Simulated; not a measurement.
**MnRh: the effect of functional**

Crystal: MnRh.

```
CELL_PARAMETERS angstrom
3.06416 0.00000 0.00000
0.00000 3.06416 0.00000
0.00000 0.00000 3.06416
ATOMIC_POSITIONS crystal
Rh 0.50000 0.50000 0.50000
Mn 0.00000 0.00000 0.00000
```

The cell isn't the ideal one: volume scaled by 1.02.

Alike in all runs:

- Program: an electronic-structure code
- Task: single point
- Potentials or basis: built-in PAW
- k mesh: 9 × 9 × 9
- Occupations: fermi-dirac, width 0.05 eV
- Spin: collinear spin, ferromagnetic start
- Starting moments: [0.6, 4.0] μB

| functional | cutoff | pressure (GPa) | moment (μB) |
| --- | --- | --- | --- |
| LDA | 420 eV (not typed: the program's choice for these potentials) | -19.2 | 4.08 |
| PBEsol | 420 eV (not typed: the program's choice for these potentials) | ? | ? |
| r2SCAN | 500 eV (not typed: the program's choice for these potentials) | -6.8 | 4.17 |

Task: What does the run with functional PBEsol give?

Result: Pressure -13.1 GPa; moment 4.09 μB.

Caveats: the PAW data sets come from PBE, with cores solved anew for the run's functional, which leaves a small shift of forces and pressure; the magnetic or orbital state may not be the lowest (some runs).

Runs at the PBE level aren't shown here.

Wall time of the runs with 2 atoms in the input: PBEsol single point, 4.4 s; LDA single point, 4.6 s; r2SCAN single point, 9 s. They ran on one thread of Intel Xeon at 2.3 GHz. The times give a sense of scale, and aren't a controlled comparison. The hosts were shared with other jobs. The program was a development build.
